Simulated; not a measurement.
Wanted: the native input for a run.

```yaml
Task: single point
Functional: PBE
Potentials_or_basis: all-electron LAPW, scalar-relativistic
Cutoff: 251 eV (chosen from the basis error)
Basis_error_allowed: 0.001 eV/atom
k_mesh: 8 × 8 × 8
Occupations: gaussian, width 0.027 eV
Spin: no spin polarisation
```

SbAs:

```xyz
2
Lattice="2.0327 1.1736 3.7166 -2.0327 1.1736 3.7166 0.0000 -2.3472 3.7166" Properties=species:S:1:pos:R:3 pbc="T T T"
Sb    0.0000    0.0000    8.5954
As    0.0000    0.0000    2.5544
```

The cell is a database's computed one.

The input as run:

input.yaml

```yaml
crystal:
  lattice:
    - [2.0327141219, 1.1735880455, 3.7165943]
    - [-2.0327141219, 1.1735880455, 3.7165943]
    - [0.0, -2.3471760909, 3.7165943]
  atoms:
    - { symbol: Sb, position: [0.77090159, 0.77090159, 0.77090159] }
    - { symbol: As, position: [0.22910041, 0.22910041, 0.22910041] }
kpoints:
  mp_grid: { grid: [8, 8, 8] }
scf:
  occupations: { method: gaussian, width: 0.027 }
hamiltonian:
  xc: pbe
  pseudopotentials: { kind: all_electron, lapw: { basis_error: 0.001 } }
output:
  forces: true
  stress: true
  eigenvalues: true
```

Potentials or basis: all-electron LAPW, scalar-relativistic.

Run with:

```bash
$ dft run input.yaml --threads 1 --pin off --max-ram 3072MiB --backend cpu --events-out ev --progress --plain --runs-dir out
```

Results of the run:

```
Pressure               : 1.2 GPa
Largest force          : 0.161 eV/Å
Band gap on the k mesh : none (metal or under the smearing width)
```

Wall time 27 s on 1 thread of Intel(R) Xeon(R) Processor @ 2.70GHz, on a shared host, peak memory 0.39 GiB.
